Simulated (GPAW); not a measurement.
Wanted: an ASE script for a GPAW 26.7.0 run.

```yaml
Task: relaxation of cell and atoms
Functional: PBEsol
Potentials_or_basis: PAW data sets generated in the run's folder for this functional
Cutoff: 600 eV
Basis: pw
k_mesh: 9 × 7 × 6
Occupations: fermi-dirac, width 0.05 eV
Spin: no spin polarisation
Target_pressure: 30 GPa
Maxiter: 150
Optimizer: BFGS
Fmax: 0.02 eV/Å
Max_steps: 60
Target_pressure: 30 GPa
Convergence: density=1e-05 forces=0.0001
```

Ga:

```
CELL_PARAMETERS angstrom
2.77842 0.00000 0.00000
0.00000 3.28161 0.00000
-1.34343 0.00000 3.99027
ATOMIC_POSITIONS crystal
Ga 0.13460 0.75000 0.77017
Ga 0.86540 0.25000 0.22983
```

This isn't the form of Ga at room conditions, which is orthorhombic.

The input as run:

run.py

```python
from ase import Atoms
from ase.filters import FrechetCellFilter
from ase.io import write
from ase.optimize import BFGS
from ase.units import GPa
from gpaw import GPAW, PW, setup_paths

setup_paths.insert(0, '.')

atoms = Atoms(['Ga', 'Ga'],
              cell=[[2.7784220849, 0.0, 0.0],
                    [0.0, 3.28160879, 0.0],
                    [-1.3434310986, 0.0, 3.9902731763]],
              scaled_positions=[[0.13459627, 0.75, 0.77016683],
                                [0.86540373, 0.25, 0.22983317]],
              pbc=True)

calc = GPAW(mode=PW(600),
            xc='PBEsol',
            kpts={'size': (9, 7, 6), 'gamma': True},
            occupations={'name': 'fermi-dirac', 'width': 0.05},
            nbands=10,
            convergence={'density': 1e-05, 'forces': 0.0001},
            maxiter=150,
            txt='gpaw.txt')
atoms.calc = calc
opt = BFGS(FrechetCellFilter(atoms, scalar_pressure=30 * GPa), trajectory='relax.traj', logfile='-')
done = opt.run(fmax=0.02, steps=60)
calc.write('gs.gpw')
write('result.traj', atoms)
print('Converged:', done)
print('Cell:', atoms.cell.cellpar().round(4))
print('Volume:', round(atoms.get_volume(), 4))
print(atoms.get_scaled_positions().round(5))
```

Potentials or basis: PAW data sets generated in the run's folder for this functional, pw.

The run is started by

```console
$ gpaw-setup -f PBEsol Ga
$ OMP_NUM_THREADS=1 python run.py
```

It gave:

- Relaxed volume: 14.13 Å³/atom
- Relaxed cell: a = 2.537 Å, b = 3.079 Å, c = 3.835 Å, α = 90.00°, β = 109.40°, γ = 90.00°
- Space group after relaxing (to 0.05 Å): Cmcm (No. 63)
- Energy change on relaxing (the enthalpy is what falls): +291.5 meV/atom
- Ionic steps: 19
- Pressure after relaxing: 29.9 GPa
- Largest force after relaxing: 0.008 eV/Å
- Band gap on the k mesh: none (metal or under the smearing width)

Caveat: the real-space grid changes only in steps as the cell moves; the volume moved by over 15 % at a fixed basis, so the end points are rough.

Run time: 5.7 min on 1 thread of Arm Neoverse V2 (shared host), peak memory 0.31 GiB.
